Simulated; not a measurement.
## Pressure against volume: TePb

```xyz
2
Lattice="0.0000 3.2270 3.2270 3.2270 0.0000 3.2270 3.2270 3.2270 0.0000" Properties=species:S:1:pos:R:3 pbc="T T T"
Te    3.2270    3.2270    3.2270
Pb    0.0000    0.0000    0.0000
```

The cell is COD entry 9008696, as deposited and not checked against the literature; nothing was relaxed.

Spin–orbit coupling is left out, though it moves levels of the heavy atoms by tenths of an eV or more.

Methods: DFT, PBE, all-electron LAPW, scalar-relativistic; DFT, PBE, PAW with the program's default frozen-core files, scalar-relativistic.

For LAPW: a Γ-centred 10×10×10 k mesh, Fermi–Dirac smearing of 0.03 eV, basis error target 0.5 meV/atom, no spin polarisation. PAW takes a cutoff of 420 eV at this cell. The runs share mesh, smearing and spin set-up. Plane-wave (PAW) pressures include the program's estimate of the Pulay term.

The cell above is scaled evenly, with fractional coordinates and shape held.

```
V/V(cell)  V (Å³/atom)  P, LAPW (GPa)  P, PAW (GPa)  gap on the k mesh, LAPW (eV)
   0.9500       31.924           5.10          5.09                          0.60
   0.9750       32.764           3.62          3.61                          0.66
   1.0000       33.604           2.32          2.31                          0.72
   1.0250       34.445           1.18          1.17                          0.77
   1.0500       35.285              ?             ?                             ?
```

Fill in the row V/V(cell) = 1.0500.

P, LAPW (GPa) = 0.18, P, PAW (GPa) = 0.17, gap on the k mesh, LAPW (eV) = 0.82.

Time and hardware: 10 timed runs behind this (inputs of 2 atoms) needed 6.5 to 32 s of wall time each (median 17 s), on one thread of Intel Xeon Platinum 8259CL (Skylake/Cascade Lake). Launch command: `dft run input.yaml --threads 1 --pin off --max-ram 2048MiB --backend cpu --events-out ev --progress --plain --runs-dir out`. The hosts were shared with other jobs. The program was a development build.
